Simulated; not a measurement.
**HfZrCN: what symmetry allows forces and stress to be**

```
Zr Hf C N
1.0
     1.70499    0.98439    5.41218
    -1.42258    1.11540    5.30282
     0.25466   -1.78967    5.30281
Zr Hf C N
1 1 1 1
Direct
  0.50355 0.50581 0.50581
  0.99498 0.00975 0.00975
  0.19196 0.27744 0.27744
  0.80951 0.70700 0.70700
```

The calculation used an electronic-structure code, DFT PBE, scalar-relativistic, plane waves, PAW.

Plane waves to 420 eV, a k mesh through Γ of 15×15×15 on the computed 4-atom cell and Gaussian smearing (0.10 eV); no spin polarisation.

This distorted cell has space group Cm, with 2 operations.

Q: Without a calculation: in which directions can each atom feel a force?

A: A force must be left unchanged by every operation that keeps its atom in place, so it lies in the space that those operations leave fixed. Atoms that the group maps onto each other feel forces of one size.
| atom | site symmetry | operations at the site | equivalent to atom | allowed force (Cartesian) |
| --- | --- | --- | --- | --- |
| Zr1 | m | 2 | 1 | in the plane normal to (-0.50, 0.87, 0.00) |
| Hf2 | m | 2 | 2 | in the plane normal to (-0.50, 0.87, 0.00) |
| C3 | m | 2 | 3 | in the plane normal to (-0.50, 0.87, 0.00) |
| N4 | m | 2 | 4 | in the plane normal to (-0.50, 0.87, 0.00) |

That leaves 8 independent force components of 12, tied by 2 conditions that the forces sum to zero, so 6 remain. A relaxation in this cell that keeps the symmetry moves the atoms in these directions alone.

Q: And the stress tensor?

A: It must be invariant under the point group, which leaves 4 independent components. Linear relations between components hold in this frame.

Q: Do the computed values obey this?

A: Yes. Forces (eV/Å):
```
Zr1 -0.500 -0.288 -1.114
Hf2  0.571  0.330 -2.439
C3   1.968  1.136  1.065
N4  -2.040 -1.178  2.488
```

Stress (GPa, compression positive, xx yy zz yz xz xy): 25.34 13.62 16.42 -6.00 -10.39 10.15. The program imposes the same operations on density, forces and stress, so this confirms the analysis and is no independent test of the calculation.

Spin–orbit coupling is left out, which can shift energies with elements as heavy as these. Spin polarisation was left out, and a magnetic state may lie lower.

Timing: the PBE single point behind this (4 atoms in its input) took 3.4 min of wall time on one thread (processor not recorded). The command was `dft run input.yaml --threads 1 --pin off --max-ram 1331MiB --backend cpu --events-out ev --progress --plain --runs-dir out`. The program was a development build.
